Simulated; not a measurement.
# MnAu2 (Fmmm): a series of runs, part 2 of 2

**3. Single point, PBE, collinear spin, ferromagnetic start (strained by +2 %)**

input.yaml reads:

```yaml
crystal:
  lattice:
    - [-1.664685, 1.664685, 4.296]
    - [1.664685, -1.664685, 4.296]
    - [1.698315, 1.698315, -4.296]
  atoms:
    - { symbol: Au, position: [0.65, 0.65, 0.0] }
    - { symbol: Au, position: [0.35, 0.35, 0.0] }
    - { symbol: Mn, position: [0.0, 0.0, 0.0], spin: 4.0 }
hamiltonian:
  xc: pbe
  pseudopotentials: { kind: paw }
magnetization:
  spin_polarized: true
kpoints:
  mp_grid: { grid: [8, 8, 8] }
scf:
  occupations: { method: fermi_dirac, width: 0.05 }
output:
  forces: true
  stress: true
  eigenvalues: true
```

Potentials or basis: built-in PAW.

The run is started by

```
$ dft run input.yaml --threads 2 --pin off --max-ram 5632MiB --backend cpu --events-out ev --progress --plain --runs-dir out
```

The log of the run:

```text
Warning: RAYON_NUM_THREADS=2 ignored (pool sized by the plan → 2); use --threads N
basis.fft_grid_basis auto: the FFT boxes are laid along the combinations [[1, 0, 1], [0, 1, 1], [0, -1, 0]] of the cell's own vectors, 3.363, 3.363 and 4.899 Å long. The dense box has 24×24×36 points. Along the cell's own vectors, as sized, it would have 36×36×36, 2.25 times as many. Of the 8 symmetry operations that the crystal satisfies within crystal.symmetry.tolerance (time reversal apart; of a slab, those that keep its plane) the dense box along the cell's own vectors carries 8, and the one as laid loses 4 of those. basis.fft_grid_basis: typed keeps the cell's own vectors: state it where this run's energies or levels are differenced outside the engine with another run's, or held beside a run that keeps those vectors.
Engine: dft, aarch64-unknown-linux-gnu
Pseudopotentials: kind: paw
Pseudopotential: Au, paw, valence charge 19, recommended cutoff 420 eV (normal), Au.paw
Pseudopotential: Mn, paw, valence charge 15, recommended cutoff 420 eV (normal), Mn.paw
Functional definition: PBE
  parameter kappa = 0.804
  parameter beta = 0.06672455060314922
  exchange = pbe_x(kappa = kappa, mu = beta*pi^2/3)
  correlation = pbe_c(beta = beta)
Crystal: 3 atoms, lattice volume = 48.582 Å³
Basis set: ecut = 420 eV, 949 PW (Γ), FFT grids on a1+a3, a2+a3, −a2, exchange–correlation on 48×48×72 points (8 copies of the dense FFT grid, shifted against one another)
Bands: 35, of which v1, the nominal top of the filled ones, is band 27 counted from 1 (26 counted from 0)
Symmetry: 8 space group operations
Space group: Fmmm (ITA 69), of the structure as read, at distance tolerance 3.6e-5 Å
Magnetic group: BNS 69.521 (UNI 619), of the structure as read, at distance tolerance 3.6e-5 Å
k-points: 95 of 512
Non-local potential: Au, projectors of the file, l = 0: 3, l = 1: 2, l = 2: 2, l = 3: 1
Non-local potential: Mn, projectors of the file, l = 0: 3, l = 1: 2, l = 2: 3, l = 3: 1
PAW form: soft (Blöchl's): semilocal exchange-correlation on the pseudo side does not see the compensation charge
PAW one-centre angular grid: Au, 590 points (default); XC on 64 Gauss nodes
PAW one-centre angular grid: Mn, 590 points (default); XC on 64 Gauss nodes
Initial density: superposition of atomic densities (chi_scale 0.1, normalization cell, long waves kept (reshape's long-wave potential 0.00 eV rms))
[... 18 lines left out ...]
SCF 1 converged in 12 iterations: F = -30197.581816 eV  dr2 = 2.28e-10
SCF converged after 12 iterations
Magnetization: 3.9989 μB (28.4994 up, 24.5006 down)
Absolute magnetization: 4.2533 μB (∫|ρ↑−ρ↓|, with the PAW one-centre terms)
Spin contamination: 0.1729 ħ² per cell (⟨S²⟩ above its minimum at these occupations)
Per-site moments (μB) at R_I (Å): [(0.08042519942301427, 1.06326), (0.08042519942301392, 1.06326), (3.7903129588450755, 1.1071117107966715)]
Free energy (F): -30197.581816 eV
Harris-Foulkes:  -30197.581816 eV  (|F-HF|=1.82e-10)
Internal energy: -30197.572313 eV  (E = F + TS)
E sigma→0 (E₀):  -30197.577065 eV
Entropy (-TS):   -0.009502 eV (-3.167 meV/atom)
Fermi energy:    19.161468 eV
--- Per-component energies (eV) ---
  E_band       = -662.476779
  E_kinetic    = 1512.292624
  E_local      = -5361.849405  (includes V_loc(G=0)·N_el)
  E_nonlocal   = 393.975381
  E_hartree    = 2258.047262
  E_xc         = -569.993290
  E_vxc        = -696.380670  (∫ρ·V_xc dr)
  E_paw        = -20716.510960  (= ΣΔE_a)
  E_vpaw       = -1026.613288  (= ΣTr[D̂ρ^β])
  E_aug_tail   = 0.002787  (compensation charges beyond the density's cutoff)
  E_ewald      = -7713.536713
  E_smearing   = -0.009502  (= −TS)
  E_closure    = 0.000000  (closes the sum)
  Σ components = -30197.581816   (vs F -30197.581816, Δ=0.00e0)
--- Forces (eV/Å), atoms counted from 1 ---
  atom   1  Au     0.00000000     0.00000000     2.12510803
  atom   2  Au    -0.00000000     0.00000000    -2.12510803
  atom   3  Mn    -0.00000000     0.00000000    -0.00000000
  max |Σ_I F_I| component: 5.55e-17 eV/Å
--- Stress (GPa, compression-positive) ---
        5.757927      -1.971121      -0.000000
       -1.971121       5.757927      -0.000000
       -0.000000      -0.000000      15.799908
  P = ⅓ Tr σ = 9.1053 GPa (91.053 kbar)
--- Band table (eV; the first three rows and the last of 190) ---
  k-point 0 ↑: bands = ["-86.7313", "-86.7144", "-62.0831", "-38.3438", "-38.1614", "-38.1404", "-38.1262", "-38.1146", "-38.0857", "-30.8481", "-30.8295", "-30.8098", "9.5235", "13.4097", "13.4320", "13.6109", "13.7303", "14.0411", "14.6182", "14.6278", "14.8557", "15.0020", "15.9644", "16.0195", "16.6820", "16.6846", "17.2120", "17.7022", "21.3361", "22.3852", "28.2450", "28.3524", "28.7840", "28.8423", "29.6657"]
  k-point 1 ↑: bands = ["-86.7309", "-86.7147", "-62.0829", "-38.3412", "-38.1645", "-38.1398", "-38.1275", "-38.1235", "-38.0839", "-30.8504", "-30.8313", "-30.8093", "9.9913", "13.5540", "13.5576", "13.6102", "13.6148", "14.0573", "14.1281", "14.7343", "14.8234", "14.8722", "15.6762", "16.2091", "16.7173", "17.1654", "17.3148", "17.8151", "21.8750", "22.7936", "25.8508", "26.2581", "26.9884", "27.6427", "33.0138"]
  k-point 2 ↑: bands = ["-86.7297", "-86.7154", "-62.0824", "-38.3333", "-38.1722", "-38.1466", "-38.1343", "-38.1305", "-38.0834", "-30.8552", "-30.8354", "-30.8084", "11.1149", "13.0107", "13.5440", "13.8528", "13.8979", "14.0602", "14.2349", "14.2688", "14.8224", "15.3537", "16.1523", "16.2511", "16.7468", "17.0922", "17.5460", "17.6392", "23.2319", "23.2721", "24.2729", "24.7353", "25.0122", "25.5963", "29.2672"]
  k-point 94 ↓: bands = ["-86.6589", "-86.6541", "-57.9427", "-38.2095", "-38.1045", "-38.0834", "-38.0565", "-38.0284", "-38.0173", "-26.7778", "-26.7670", "-26.7584", "11.7756", "12.2489", "12.5272", "12.7902", "13.7177", "13.8395", "14.8148", "14.9928", "15.3996", "16.1890", "16.1930", "16.9748", "20.1101", "20.5638", "20.5736", "20.7587", "20.9587", "24.2990", "24.3663", "29.9615", "30.0386", "32.7583", "33.3347"]
```

Wall time 12 s (2 threads of Arm Neoverse V2, shared host); peak memory 0.49 GiB.

What came out:

```yaml
Free_energy: -30197.5818 eV
Pressure: 9.1 GPa
Largest_force: 2.125 eV/Å
Band_gap_on_the_k_mesh: none (metal or under the smearing width)
Net_moment: 4.00 μB per cell
Absolute_moment: 4.25 μB per cell
Site_moments: Au +0.08; Mn +3.79 μB
```

Forces in eV/Å, atoms in the order of the input:
```
Au   0.000  0.000  2.125
Au   0.000  0.000 -2.125
Mn   0.000  0.000  0.000
```

Stress tensor (GPa, compression positive):
```
 5.76 -1.97  0.00
-1.97  5.76  0.00
 0.00  0.00 15.80
```

Levels at points of the mesh, in eV from the Fermi level:
Spin up:
| k point | band 26 | band 27 | band 28 | band 29 | band 30 | band 31 |
| --- | --- | --- | --- | --- | --- | --- |
| (0.00, 0.00, 0.00) | -2.48 | -1.95 | -1.46 | 2.17 | 3.22 | 9.08 |
| (0.00, 0.00, -0.50) | -1.99 | -1.49 | -1.48 | 1.98 | 2.87 | 3.74 |
| (0.00, -0.50, 0.00) | -1.61 | -1.55 | -1.22 | -1.15 | -0.17 | 4.44 |
| (-0.50, -0.50, 0.00) | -1.98 | -1.38 | -1.27 | 2.11 | 2.51 | 3.50 |
| (-0.50, -0.50, -0.50) | -1.77 | -1.67 | -1.53 | -1.11 | 4.86 | 4.92 |
Spin down:
```csv
k point,band 21,band 22,band 23,band 24,band 25,band 26,band 27,band 28
"(0.00, 0.00, 0.00)",-4.24,-4.10,-3.15,-1.00,0.77,0.85,1.13,1.65
"(0.00, 0.00, -0.50)",-3.13,-2.76,-2.26,-1.31,-0.84,1.01,1.14,2.07
"(0.00, -0.50, 0.00)",-3.64,-2.83,-2.69,-2.22,0.03,0.70,1.30,1.44
"(-0.50, -0.50, 0.00)",-3.07,-2.69,-2.31,-1.09,-0.86,1.06,1.23,2.07
"(-0.50, -0.50, -0.50)",-3.76,-2.97,-2.97,-2.19,0.95,1.40,1.41,1.60
```

Caveat: forces of over 1 eV/Å show positions far from the minimum, so gaps and moduli don't describe the material at rest. The run has no spin-orbit coupling, so splittings on Au are missing.

**4. Single point, PBE, collinear spin, ferromagnetic start (strained by +4 %)**

input.yaml: that of step 3 with these lines changed.

```diff
@@ -2,5 +2,5 @@
   lattice:
-    - [-1.664685, 1.664685, 4.296]
-    - [1.664685, -1.664685, 4.296]
-    - [1.698315, 1.698315, -4.296]
+    - [-1.64787, 1.64787, 4.296]
+    - [1.64787, -1.64787, 4.296]
+    - [1.71513, 1.71513, -4.296]
   atoms:
```

The run is started by

```
$ dft run input.yaml --threads 2 --pin off --max-ram 5632MiB --backend cpu --events-out ev --progress --plain --runs-dir out
```

It took 13 s on 2 threads of Arm Neoverse V2, shared host; peak memory 0.5 GiB.

Results (log left out):

```
Free energy            : -30197.5635 eV
Pressure               : 9.4 GPa
Largest force          : 2.129 eV/Å
Band gap on the k mesh : none (metal or under the smearing width)
Net moment             : 4.01 μB per cell
Absolute moment        : 4.26 μB per cell
Site moments           : Au +0.08; Mn +3.78 μB
```

Forces in eV/Å, atoms in the order of the input:
```
Au   0.000  0.000  2.129
Au   0.000  0.000 -2.129
Mn   0.000  0.000  0.000
```

Stress tensor (GPa, compression positive):
```
 6.07 -3.89  0.00
-3.89  6.07  0.00
 0.00  0.00 16.14
```

Levels at points of the mesh, in eV from the Fermi level:
Spin up:
```
              k point  band 24  band 25  band 26  band 27  band 28  band 29  band 30  band 31  band 32  band 33
   (0.00, 0.00, 0.00)    -3.14    -2.48    -2.47    -1.95    -1.46     2.17     3.22     9.04     9.26     9.60
  (0.00, 0.00, -0.50)    -2.85    -2.21    -1.98    -1.59    -1.53     1.89     3.06     3.86     4.34     5.09
  (0.00, -0.50, 0.00)    -2.34    -2.31    -1.63    -1.55    -1.24    -1.12    -0.17     4.45    10.16    11.06
 (-0.50, -0.50, 0.00)    -2.71    -2.11    -1.97    -1.32    -1.15     2.14     2.33     3.38     3.89     4.91
(-0.50, -0.50, -0.50)    -2.33    -2.24    -1.76    -1.73    -1.46    -1.12     4.83     4.96    10.27    10.37
```
Spin down:
```
              k point  band 20  band 21  band 22  band 23  band 24  band 25  band 26  band 27  band 28  band 29
   (0.00, 0.00, 0.00)    -4.48    -4.31    -4.04    -3.16    -0.99     0.73     0.90     1.13     1.65     3.37
  (0.00, 0.00, -0.50)    -3.23    -3.16    -2.79    -2.24    -1.41    -0.83     0.99     1.09     2.07     3.05
  (0.00, -0.50, 0.00)    -3.89    -3.64    -2.83    -2.69    -2.22     0.03     0.69     1.31     1.45     1.96
 (-0.50, -0.50, 0.00)    -3.32    -3.05    -2.66    -2.33    -0.97    -0.87     1.09     1.28     2.08     2.34
(-0.50, -0.50, -0.50)    -4.17    -3.77    -2.98    -2.97    -2.18     0.95     1.40     1.42     1.60     1.80
```

Caveat: forces of over 1 eV/Å show positions far from the minimum, so gaps and moduli don't describe the material at rest.

**5. Overview**

| cell | gap on the mesh (eV) | pressure (GPa) | moment (μB) | largest force (eV/Å) |
| --- | --- | --- | --- | --- |
| strained by +1 % | none | 9.0 | 4.00 | 2.12 |
| strained by +2 % | none | 9.1 | 4.00 | 2.13 |
| strained by +4 % | none | 9.4 | 4.01 | 2.13 |

Alike in all rows: task single point; level PBE; potentials or basis built-in PAW; spin collinear, ferromagnetic start; k mesh 8 × 8 × 8; cutoff (eV) 420; smearing fermi-dirac 0.05 eV.

Caveats: forces of over 1 eV/Å show positions far from the minimum, so gaps and moduli don't describe the material at rest.

Total energies depend on the potentials used, so only differences within one code and one set of settings carry meaning.
